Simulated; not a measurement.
A surface is cut from this relaxed crystal of BP:

```cif
data_structure
_symmetry_space_group_name_H-M 'P 1'
_symmetry_Int_Tables_number 1
_cell_length_a 3.1793
_cell_length_b 3.1793
_cell_length_c 5.2744
_cell_angle_alpha 90.000
_cell_angle_beta 90.000
_cell_angle_gamma 120.000
_cell_volume 46.17
loop_
_atom_site_label
_atom_site_type_symbol
_atom_site_fract_x
_atom_site_fract_y
_atom_site_fract_z
_atom_site_occupancy
B1 B 0.66667 0.33333 0.50045 1
B2 B 0.33333 0.66667 0.00045 1
P1 P 0.66667 0.33333 0.87455 1
P2 P 0.33333 0.66667 0.37455 1
```

Miller indices refer to the conventional cell of P6_3mc (No. 186), a = 3.179 Å, b = 3.179 Å, c = 5.274 Å, α = 90.00°, β = 90.00°, γ = 120.00°. The bulk's gap is 0.83 eV.

Level of theory: DFT PBEsol, scalar-relativistic, plane waves, PAW. Cutoff 420 eV, Gaussian smearing of 0.05 eV, no spin polarisation. A dipole correction acts along the normal.

This cut of an insulator is polar or leaves open shells, so the slab is metallic here; real surfaces compensate by reconstruction or adsorbates.

A relaxed slab with low-index faces, about a nanometre thick, has these properties:

```yaml
Surface_energy_mean_of_both_faces: 2.91 J/m²
Gap_of_the_slab_on_the_mesh: none (metal or semimetal)
Work_function: 4.30 eV (top), 5.44 eV (bottom)
Dipole_of_the_slab_along_+c_per_cell: 0.06 e·Å
```

Q: Which low-index plane was cut, and which atoms end it?

A: The (001) plane, with B in the top plane and P in the bottom one as cut, before relaxation. The planes from bottom to top: P, B, P, B, P, B, P, B, P, B, P, B.

The reference crystal is the wurtzite form of BP, which isn't its usual structure.

Wall time of the runs, where recorded: PBEsol cell relaxation (4 atoms), 7.3 s on 4 threads of Arm Neoverse V2; PBEsol single point (2 runs, 4 to 12 atoms), 8.1 to 26 s each on one thread of Intel Xeon Platinum 8259CL (Skylake/Cascade Lake); PBEsol relaxation (12 atoms), 1.7 min on one thread of Intel Xeon Platinum 8259CL (Skylake/Cascade Lake). The times give a sense of scale, and aren't a controlled comparison. The hosts were shared, so the times are rough. The program was a development build.
